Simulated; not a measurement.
# LuPd3: elastic constants, part 3 of 4

This session takes LuPd3 and sets out to find the equilibrium cell, tighten the relaxation for response calculations and get the elastic tensor.

DFT PBE, scalar-relativistic, plane waves, PAW. Earlier steps stand in the parts before.

## Step 4: Relaxing to 0.001 eV/Å, with the smearing for a metal

Response runs need a geometry at rest under their own mesh and occupations; hence this stricter relaxation.

File input.yaml:

```yaml
crystal:
  lattice:
    - [4.0892232786, 0.0, 0.0]
    - [0.0, 4.0892232786, 0.0]
    - [0.0, 0.0, 4.0892232786]
  atoms:
    - { symbol: Lu, position: [0.0, 0.0, 0.0] }
    - { symbol: Pd, position: [0.0, 0.5, 0.5] }
    - { symbol: Pd, position: [0.5, 0.0, 0.5] }
    - { symbol: Pd, position: [0.5, 0.5, 0.0] }
basis:
  ecutwfc: 420
kpoints:
  mp_grid: { grid: [10, 10, 10] }
hamiltonian:
  xc: pbe
scf:
  occupations: { method: fermi_dirac, width: 0.15 }
output:
  forces: true
  stress: true
  eigenvalues: true
relax:
  adjacent_minimum: "off"
  f_tol: 0.001
  max_steps: 60
  cell: { stress_tol: 0.01 }
```

Command:

```bash
$ dft run input.yaml --threads 2 --pin off --max-ram 5120MiB --backend cpu --events-out ev --progress --plain --runs-dir out
```

Log, cut to the lines that bear on the results:

```text
Warning: RAYON_NUM_THREADS=2 ignored (pool sized by the plan → 2); use --threads N
band count auto-derived: 49 (N_el = 79.0; filled up to band 40; 48 by the electrons, moments and atoms)
[...]
Pseudopotentials: kind: paw
Pseudopotential: Lu, paw, valence charge 25, recommended cutoff 420 eV (normal), Lu.paw
Pseudopotential: Pd, paw, valence charge 18, recommended cutoff 420 eV (normal), Pd.paw
Functional definition: PBE
[...]
Crystal: 4 atoms, lattice volume = 68.379 Å³
[...]
  F+E_penalty+E_count = -35654.56646797 eV   max|allowed force component| = 2.351e-28 eV/Å   (the final SCF, on the basis selected at the relaxed cell)
  cell:  # Å, volume = 68.3790 Å³
    - [4.0892232786, 0.0, 0.0]
    - [0.0, 4.0892232786, 0.0]
    - [0.0, 0.0, 4.0892232786]
  atoms:
    - { symbol: Lu, position: [0.0, 0.0, 0.0] }
    - { symbol: Pd, position: [0.0, 0.49999999999999994, 0.49999999999999994] }
    - { symbol: Pd, position: [0.49999999999999994, 0.0, 0.49999999999999994] }
    - { symbol: Pd, position: [0.49999999999999994, 0.49999999999999994, 0.0] }
```

Run time: 7.2 s. Hardware: 2 threads of AMD EPYC 9R14 (Zen 4), shared host; peak memory 0.53 GiB.

Relaxation path:

```csv
step,E - E(step 1) (eV/cell),largest force component (eV/Å),pressure (GPa),volume (Å³)
1,0.0000,0.0000,0.00,68.38
2,0.0000,0.0000,0.00,68.38
```

Step 1 is the start. Step 2 repeats the geometry before it on a plane-wave basis chosen anew for that cell, so its energy need not be comparable with the rows above.

|  | before | after | change |
| --- | --- | --- | --- |
| a (Å) | 4.089 | 4.089 | 0.0 % |
| b (Å) | 4.089 | 4.089 | 0.0 % |
| c (Å) | 4.089 | 4.089 | 0.0 % |
| volume (Å³/atom) | 17.09 | 17.09 | 0.0 % |
| shortest distance (Å) | 2.892 | 2.892 | 0.0 % |
| space group (0.01 Å) | Pm-3m | Pm-3m | same |

Forces and stress were held to the start's 48 operations: a distortion of lower symmetry was not tested.

[end of part 3 of 4]
